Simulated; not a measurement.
# Fe₂O₃, several self-consistent solutions

```xyz
10
Lattice="4.3616 -2.5178 0.0000 4.3616 2.5178 0.0000 -2.9063 0.0000 4.5839" Properties=species:S:1:pos:R:3 pbc="T T T"
Fe    3.6354    1.2589    2.5936
Fe    0.7283    1.2589    4.2822
Fe    2.1814   -1.2589    1.9903
Fe    5.0886   -1.2589    0.3017
O     3.6350   -0.2971    1.1460
O     2.1818    0.2971    3.4379
O     6.6910   -0.4733    1.1551
O     0.5790   -0.4733    1.1368
O    -0.8742    0.4733    3.4287
O     5.2378    0.4733    3.4471
```

All energies were calculated with an electronic-structure code (PBE with U_eff = 4.0 eV on Fe d (all-electron-ortho-atomic projectors); 420 eV; 5×5×5 Γ-centred mesh; fermi-dirac occupations of width 0.050 eV). The atoms are fixed and numbered as listed; spin is collinear, without spin-orbit coupling.

The cycle has several fixed points for this cell. Moments (μB):

```json
{"state": "A", "Fe1": "0.00", "Fe2": "0.00", "Fe3": "0.00", "Fe4": "0.00", "other atoms together": "0.00", "size of the net moment a cell": "0.00"}
{"state": "B", "Fe1": "3.81", "Fe2": "3.87", "Fe3": "3.83", "Fe4": "-3.74", "other atoms together": "1.19", "size of the net moment a cell": "10.00"}
{"state": "C", "Fe1": "3.76", "Fe2": "-3.76", "Fe3": "3.76", "Fe4": "-3.76", "other atoms together": "0.00", "size of the net moment a cell": "0.00"}
{"state": "D", "Fe1": "3.89", "Fe2": "3.89", "Fe3": "3.89", "Fe4": "3.89", "other atoms together": "2.37", "size of the net moment a cell": "20.00"}
{"state": "E", "Fe1": "3.80", "Fe2": "3.80", "Fe3": "-3.80", "Fe4": "-3.80", "other atoms together": "0.00", "size of the net moment a cell": "0.00"}
{"state": "F", "Fe1": "3.81", "Fe2": "-3.81", "Fe3": "-3.81", "Fe4": "3.81", "other atoms together": "0.00", "size of the net moment a cell": "0.00"}
```

Site moments are taken in small spheres that don't touch (radius about 0.4 of the atom's shortest bond), so those of the magnetic atoms read low, and they needn't add up to the net moment. State A was run without spin polarisation.

Q: Rank the states by energy at zero smearing.

A: State C (antiparallel, compensated) is lowest; E (antiparallel, compensated) lies 48 meV above it, B (antiparallel, not compensated) lies 62 meV above it, F (antiparallel, compensated) lies 65 meV above it, D (parallel moments) lies 135 meV above it, A (without moments) lies 856 meV above it, all counted an atom of the cell.

Q: Compare the parallel order D with the antiparallel order C.

A: Between D and C the moments keep their size (3.89 against 3.76 μB in the mean), so the difference mostly measures the exchange between the flipped sites: the antiparallel order gains 338 meV for each Fe atom. The nearest flipped pair stands 2.90 Å apart. Flipped pairs are linked through O; the widest Fe–O–Fe angle among the nearer links is 133°, at 3.70 Å between the metal atoms.

Q: How much does the cell gain by forming moments?

A: 856 meV an atom of the cell, or 2140 meV for each Fe atom, against state A, which has none. A run without spin would miss this and give wrong energies and forces. That state isn't the paramagnet, which keeps its moments, so this is no ordering energy, and a U raises it further by its penalty on part-filled orbitals.

Of 5 runs begun from atoms with typed moments, each in a different pattern, 1 ended in state C: one start isn't enough to call a state the ground state.

The cell is that of a Crystallography Open Database entry, unchanged.

Caveats: only orders that fit this cell and collinear spins were tried, so the true order may need a larger cell or canted moments; atoms and cell are not relaxed, and each state would relax in its own way; the U is a value in common use, not computed for this crystal; the k mesh is coarse, so differences of a few meV are uncertain where a state is a metal; at this level the entry's cell stands at +9 GPa (positive in compression); one start a pattern, so a lower state of the same pattern may exist; the atoms stand off equilibrium, with forces up to 0.6 eV/Å.
